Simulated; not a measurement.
The system is NiO2.

```xyz
3
Lattice="2.7988 0.0000 0.0000 -1.3994 2.4238 0.0000 0.0000 0.0000 4.6183" Properties=species:S:1:pos:R:3 pbc="T T T"
Ni    0.0000    0.0000    2.3091
O     0.0000    1.6159    1.3576
O     1.3994    0.8079    3.2607
```

The cell comes from a database or a generator and needn't be the stable form of this composition.

Base run:

```yaml
Program: an electronic-structure code
Functional: PBE
Potentials_or_basis: built-in PAW
Cutoff: "420 eV (not typed: the program's choice for these potentials)"
k_mesh: 11 × 11 × 6
Occupations: fermi-dirac, width 0.05 eV
Spin: collinear spin, ferromagnetic start
Starting_moments: "[1.0, 0.0, 0.0] μB"
```

Its results: band gap on the k mesh 0.96 eV, indirect (least direct gap 1.22 eV); pressure 2.9 GPa; net moment 0.00 μB per cell; largest force 0.042 eV/Å.

Q: After a change of settings the same cell gave: band gap on the k mesh 1.39 eV, indirect (least direct gap 1.62 eV); pressure -5.4 GPa; net moment 0.00 μB per cell; largest force 0.428 eV/Å. Which change was it?
A. functional from PBE to PBEsol
B. functional from PBE to LDA
C. functional from PBE to r2SCAN; cutoff from 420 eV (not typed: the program's choice for these potentials) to 500 eV (not typed: the program's choice for these potentials)

A: C.

r2SCAN gives the wider gap, since meta-GGAs in the generalised Kohn-Sham scheme recover part of the derivative discontinuity.

Caveats: the starting moments weren't kept; the magnetic or orbital state may not be the lowest (some runs); the PAW data sets come from PBE, with cores solved anew for the run's functional, which leaves a small shift of forces and pressure (some runs).

Wall times with 3 atoms in the input: PBEsol band structure, 12 s; PBE band structure, 13 s; LDA band structure, 16 s; r2SCAN band structure, 32 s. They ran on one thread of Intel Xeon at 2.3 GHz. Launch command: `dft run input.yaml --threads 1 --pin off --max-ram 3584MiB --backend cpu --events-out ev --progress --plain --runs-dir out`. The times give a sense of scale, and aren't a controlled comparison. The hosts were shared, so the times are rough. The program was a development build.
